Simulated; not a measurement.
Before relaxation, SiH put at a hollow Ge-Ge-Ti site (TiGe₂, Fddd (No. 70), (0 1 0) face):

```yaml
crystal:
  lattice:
    - [4.99240, 0.00000, 0.00000]
    - [-2.49620, 4.26296, 0.00000]
    - [0.00000, 0.00000, 26.97940]
  atoms:
    - { symbol: Ti, position: [0.00000, 0.50000, 0.31506] }
    - { symbol: Ge, position: [0.66833, 0.83665, 0.31506] }
    - { symbol: Ge, position: [0.33167, 0.16335, 0.31506] }
    - { symbol: Ti, position: [0.50000, 0.00000, 0.39597] }
    - { symbol: Ge, position: [0.83167, 0.66335, 0.39597] }
    - { symbol: Ge, position: [0.16833, 0.33665, 0.39597] }
    - { symbol: Ti, position: [0.50000, 0.50000, 0.47668] }
    - { symbol: Ge, position: [0.17464, 0.83146, 0.47927] }
    - { symbol: Ge, position: [0.82536, 0.16854, 0.47927] }
    - { symbol: Ti, position: [0.00000, 0.00000, 0.55646] }
    - { symbol: Ge, position: [0.34895, 0.66655, 0.56286] }
    - { symbol: Ge, position: [0.65105, 0.33345, 0.56286] }
    - { symbol: Si, position: [0.00000, 0.33333, 0.63625] }
    - { symbol: H, position: [0.06647, 0.28431, 0.68926] }
```

These are results of DFT PBEsol, scalar-relativistic, plane waves, PAW, not measurements. Cutoff 420 eV; k points 7×7×1 on the computed 14-atom cell (Γ-centred); Gaussian smearing, width 0.10 eV; no spin polarisation. A dipole correction removes the field between periodic images along c.

Atoms 1, 2, 3, 4, 5, 6 (counted from 1) are held. The cell is fixed. Force threshold 0.03 eV/Å.

| step | E − E_final (eV) | largest force (eV/Å) |
| --- | --- | --- |
| 1 | 1.508 | 2.257 |
| 2 | 1.015 | 0.608 |
| 3 | 0.733 | 0.852 |
| 4 | 0.502 | 0.901 |
| 5 | 0.343 | 0.623 |
| 6 | 0.240 | 0.218 |
| 7 | 0.172 | 0.147 |
| 8 | 0.128 | 0.175 |
| 9 | 0.089 | 0.156 |
| 10 | 0.046 | 0.125 |
| 11 | 0.022 | 0.134 |
| 12 | 0.013 | 0.068 |
| 13 | 0.012 | 0.128 |
| 14 | 0.002 | 0.033 |
| 15 | 0.001 | 0.038 |
| 16 | 0.001 | 0.044 |
| 17 | 0.000 | 0.014 |
| 18 | 0.000 | 0.015 |
| 19 | 0.000 | 0.012 |

Problem. What is the final structure?

Solution.
```yaml
crystal:
  lattice:
    - [4.99240, 0.00000, 0.00000]
    - [-2.49620, 4.26296, 0.00000]
    - [0.00000, 0.00000, 26.97940]
  atoms:
    - { symbol: Ti, position: [0.00000, 0.50000, 0.31506] }
    - { symbol: Ge, position: [0.66833, 0.83665, 0.31506] }
    - { symbol: Ge, position: [0.33167, 0.16335, 0.31506] }
    - { symbol: Ti, position: [0.50000, 0.00000, 0.39597] }
    - { symbol: Ge, position: [0.83167, 0.66335, 0.39597] }
    - { symbol: Ge, position: [0.16833, 0.33665, 0.39597] }
    - { symbol: Ti, position: [0.49998, 0.50045, 0.47745] }
    - { symbol: Ge, position: [0.15717, 0.81835, 0.47748] }
    - { symbol: Ge, position: [0.84319, 0.18233, 0.47763] }
    - { symbol: Ti, position: [0.99931, 0.99852, 0.55573] }
    - { symbol: Ge, position: [0.49792, 0.99542, 0.56267] }
    - { symbol: Ge, position: [0.50000, 0.49689, 0.58272] }
    - { symbol: Si, position: [0.99959, 0.49736, 0.60092] }
    - { symbol: H, position: [0.00105, 0.49915, 0.65678] }
```

The end is the local minimum or symmetric point that this start leads to. Slab atoms move by up to 1.5 Å, so the face has restacked or been rebuilt, and the fall in energy includes that. The slab is only 6.5 Å thick, so the energy isn't converged with thickness.

Cost: 1 run of about 68 core-minutes, on Intel Xeon Platinum 8259CL (Skylake/Cascade Lake) (shared hosts).